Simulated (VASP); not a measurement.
Input of a VASP 6.6.1 run:

Contents of INCAR:

```
SYSTEM = Nb7Rh8
PREC = Accurate
ENCUT = 520
EDIFF = 1E-7
ISMEAR = 0
SIGMA = 0.1
LREAL = Auto
LASPH = .TRUE.
NELM = 100
ALGO = Fast
ISIF = 2
LWAVE = .FALSE.
LCHARG = .FALSE.
GGA = PE
NBANDS = 118
```

KPOINTS

```
regular mesh
0
G
  2 3 3
  0 0 0
```

POSCAR

```
Nb7Rh8
1.0
    9.0259360000      0.0000000000      0.0000000000
    0.0000000000      5.6297020000      0.0000000000
    0.0000000000      0.0000000000      4.8111640000
Nb Rh
7 8
Direct
    0.1879815013      0.0002554309      1.1006633738
    0.1095765580      0.5002604045      0.1747622821
    0.3794333352      0.5002517007      0.8313231476
    0.5936270765      0.0002566743      0.1567069840
    0.8850590122      0.0002540099      0.8398084123
    0.6410567281      0.5002543652      0.2012914131
    0.8717320841      0.5002552533      0.7777791403
    0.1273703913      0.2478301693      0.6588249746
    0.3790102212      0.2582404895      0.3405859788
    0.1273690618      0.7526881529      0.6588212333
    0.3790112183      0.7422662869      0.3405839003
    0.6217832699      0.2417884641      0.6905247878
    0.8763413567      0.2368725734      0.3066893999
    0.6217830483      0.7587207991      0.6905249956
    0.8763388085      0.7636409529      0.3066879450
```

Potentials or basis: VASP PAW PBE potentials, release 64 (Nb_sv, Rh_pv).

Launch:

```sh
$ cat potpaw_PBE.64/Nb_sv/POTCAR potpaw_PBE.64/Rh_pv/POTCAR > POTCAR
$ mpirun -np 1 vasp_std > vasp.out
```

Question: What does it give for the pressure?

Answer: 2.1 GPa.

Question: What does it give for the band gap on the k mesh?

Answer: None (metal or under the smearing width).

Question: What does it give for the largest force?

Answer: 0.698 eV/Å.

Forces on the atoms (eV/Å):
```
Nb  -0.529  0.000  0.456
Nb   0.049  0.000  0.047
Nb  -0.060  0.000 -0.031
Nb   0.017  0.000 -0.020
Nb  -0.100  0.000 -0.060
Nb   0.099  0.000 -0.041
Nb   0.086  0.000 -0.088
Rh   0.085 -0.039  0.029
Rh   0.055  0.011 -0.090
Rh   0.085  0.039  0.030
Rh   0.056 -0.011 -0.089
Rh   0.010  0.021 -0.024
Rh   0.068 -0.016 -0.047
Rh   0.010 -0.021 -0.024
Rh   0.068  0.017 -0.047
```

Caveat: the k mesh is coarse (spacing up to 0.44 Å⁻¹), so the values aren't converged.

The PBE single point behind this (15 atoms in its input) needed 12 min (wall time) on one MPI rank of AMD EPYC 9R45 (Zen 5). The host was shared with other jobs.
